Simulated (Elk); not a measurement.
An Elk run on GdAg with settings drawn from a wide range, so not all are converged; totals and levels move with the basis, and no second program has checked them. Level of theory: DFT, LDA (Perdew-Zunger), all-electron APW+lo, Dirac cores, scalar-relativistic bands in Elk 11.2.3 with local patches. Elk's input is in atomic units.

Command: `OMP_NUM_THREADS=1 elk` The run took 0.03 s on 1 thread of Intel(R) Xeon(R) Platinum 8259CL CPU @ 2.50GHz (Skylake/Cascade Lake), with other jobs on the host, peak memory 0.04 GiB.

```
tasks
  0
  110
  115
  15

xctype
  2

rgkmax
  7

gmaxvr
  10

lmaxapw
  12

lmaxo
  6

lmaxi
  2

nrmtscf
  2.5

nempty
  6

epspot
  1e-07

epsengy
  1e-05

maxscl
  100

swidth
  0.002

stype
  0

lradstp
  2

mixtype
  3

hmaxvr
  6

reducebf
  0.5

spinpol
  .true.

tforce
  .true.

sppath
  './'

avec
  6.90316953326 0.00000000000 0.00000000000
  0.00000000000 6.90316953326 0.00000000000
  0.00000000000 0.00000000000 6.90316953326

atoms
  2
  'Gd.in'
  1
  0.500000000000 0.500000000000 0.500000000000   0.000 0.000 -1.000
  'Ag.in'
  1
  0.000000000000 0.000000000000 0.000000000000   0.000 0.000 0.000

ngridk
  6 6 6
```

Muffin-tin radii in the species files: Gd 2.80, Ag 2.60 bohr.

The cell comes from COD entry 1509359, which wasn't checked; take it as a given geometry.

What does the run give?

It refused before any iteration.
```
Error(init0): requested spin-polarised run with spin-unpolarised
 exchange-correlation functional
```
